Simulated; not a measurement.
# AlN: from supercell energies to defect levels (Fe on the Al site)

Theory: DFT PBE, scalar-relativistic, plane waves, PAW. Run with 420 eV cutoff, 3×3×3 k-mesh, Gaussian smearing of 0.01 eV, collinear spin.

Host crystal, relaxed:

```cif
data_structure
_symmetry_space_group_name_H-M 'P 1'
_symmetry_Int_Tables_number 1
_cell_length_a 3.1302
_cell_length_b 3.1302
_cell_length_c 5.0180
_cell_angle_alpha 90.000
_cell_angle_beta 90.000
_cell_angle_gamma 120.000
_cell_volume 42.58
loop_
_atom_site_label
_atom_site_type_symbol
_atom_site_fract_x
_atom_site_fract_y
_atom_site_fract_z
_atom_site_occupancy
Al1 Al 0.66667 0.33333 0.49923 1
Al2 Al 0.33333 0.66667 0.99923 1
N1 N 0.66667 0.33333 0.88077 1
N2 N 0.33333 0.66667 0.38077 1
```

The Fe on the Al site was set at (0.667, 0.333, 0.499) of the host cell, in a supercell of 36 sites (383 Å³), relaxed at fixed cell in each charge q, from a start with the atoms near it displaced at random. The host's Kohn–Sham gap is 4.03 eV and its static dielectric constant 8.8 (mean). For each charge: the supercell's free energy over the neutral one with q electrons exchanged at the valence band top, F(q) − F(0) + qE_v; the image-charge term; and the term that aligns the potential far from the defect with the host's.

```
 q F(q) − F(0) + qE_v (eV) image charge (eV) alignment (eV)
 0                    0.000              0.000           0.000
-1                    2.675              0.321          -0.242
```

Question: Add the terms and find the levels between neighbouring charges, ε(q/q′) = [A(q′) − A(q)]/(q − q′), with and without the two corrections.

Answer: A(q): 0.000 eV for 0, 2.754 eV for -1.
```json
{"level": "(0/-1)", "corrected (eV over E_v)": "2.75", "uncorrected (eV)": "2.68"}
```

As a check, a point charge in a simple cubic cell of this volume has q²αe²/(2εL) = 0.319 q² eV (e² = 14.40 eV Å, α = 2.837, L = 7.26 Å); the shape of the real cell and the anisotropy of ε can change it somewhat. The term grows as q², so it pushes donor levels down and acceptor levels up.

Question: Which of these charges is lowest with the Fermi level at the valence band top, at mid-gap and at the conduction band bottom?

Answer: The line A(q) + qE_F that lies lowest gives the charge: 0 at E_F = 0.00 eV, 0 at E_F = 2.02 eV, -1 at E_F = 4.03 eV. Charges beyond those computed could lie lower near the band edges.

Question: The neutral defect forms at 3.86 eV with atoms taken from and returned to the elements. What are the formation energies at those three Fermi levels, and what share of sites would hold the defect at 1200 K with E_F at mid-gap, if the host still stood at that temperature?

Answer: E_f = E_f(0) + A(q) + qE_F = 3.86, 3.86, 2.58 eV. In the dilute limit the share is exp(−E_f/k_BT) = exp(−3.858/0.1034) = 6.3×10⁻¹⁷, leaving out degeneracy and vibrational entropy. Both elements stand at their elemental potentials, a limit that the host or competing compounds often put out of reach. The small cell and the narrow Kohn–Sham gap leave errors of tenths of an eV or more, which change the share by orders of magnitude.

Cost: 3 runs of about 18 core-minutes in all, on AMD EPYC 9R45 (Zen 5) (shared hosts).